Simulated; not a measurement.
Relaxation of AlGaP$_{2}$

Level of theory: DFT PBE, scalar-relativistic, plane waves, PAW. Settings: 420 eV cutoff, 8×8×6 k-mesh, Gaussian smearing of 0.02 eV, no spin polarisation.

What was changed: biaxial strain in the a-b plane, c and atoms relaxed: -4.5 %.

Command:

```bash
dft run input.yaml --threads 1 --pin off --max-ram 2560MiB --backend cpu --events-out ev --progress --plain --runs-dir out
```

Input:

```yaml
crystal:
  lattice:
    - [3.7207517701, 0.0, 0.0]
    - [0.0, 3.7207517701, 0.0]
    - [0.0, 0.0, 5.6505539489]
  atoms:
    - { symbol: Al, position: [0.5, 0.5, 0.5] }
    - { symbol: Ga, position: [0.0, 0.0, 0.0] }
    - { symbol: P, position: [0.0, 0.5, 0.250400964] }
    - { symbol: P, position: [0.5, 0.0, 0.749599036] }
basis:
  ecutwfc: 420
kpoints:
  mp_grid: { grid: [8, 8, 6] }
hamiltonian:
  xc: pbe
scf:
  occupations: { method: gaussian, width: 0.02 }
output:
  forces: true
  stress: true
  eigenvalues: true
relax:
  adjacent_minimum: "off"
  f_tol: 0.008
  max_steps: 40
  cell: { stress_tol: 0.015, fix: [a, b, gamma] }
```

F is the free energy. Steps run on the plane waves of an earlier cell, but the last one, and at times one on the way, on a freshly chosen basis, so a repeated geometry can differ a little in energy. The held parts of the cell keep their stress, so P needn't end at zero.

Steps:

```csv
step,F − F(1) (eV),largest force component (eV/Å),V (Å³/atom),P (GPa)
1,0.0000,0.027,19.557,5.89
2,-0.0062,0.006,19.764,4.75
3,-0.0064,0.000,19.805,4.54
4,-0.0066,0.000,19.805,4.54
```

Relaxed structure:

```
CELL_PARAMETERS angstrom
3.72075 0.00000 0.00000
0.00000 3.72075 0.00000
0.00000 0.00000 5.72221
ATOMIC_POSITIONS crystal
Al 0.50000 0.50000 0.50000
Ga 0.00000 0.00000 0.00000
P 0.00000 0.50000 0.25010
P 0.50000 0.00000 0.74990
```

The structure is tetragonal, space group P-4m2 (No. 115). The conventional cell has a = 3.721 Å, b = 3.721 Å, c = 5.722 Å, α = 90.00°, β = 90.00°, γ = 90.00°. Al (site symmetry -4m2) has 4 P at 2.35 Å as nearest neighbours. Ga (site symmetry -4m2) has 4 P at 2.35 Å as nearest neighbours. P (site symmetry 2mm) has 2 Al at 2.35 Å and 2 Ga at 2.35 Å as nearest neighbours.

The run converged. Time: 31 s on 1 thread of Intel(R) Xeon(R) Platinum 8488C (Sapphire Rapids) (shared host), peak memory 0.48 GiB.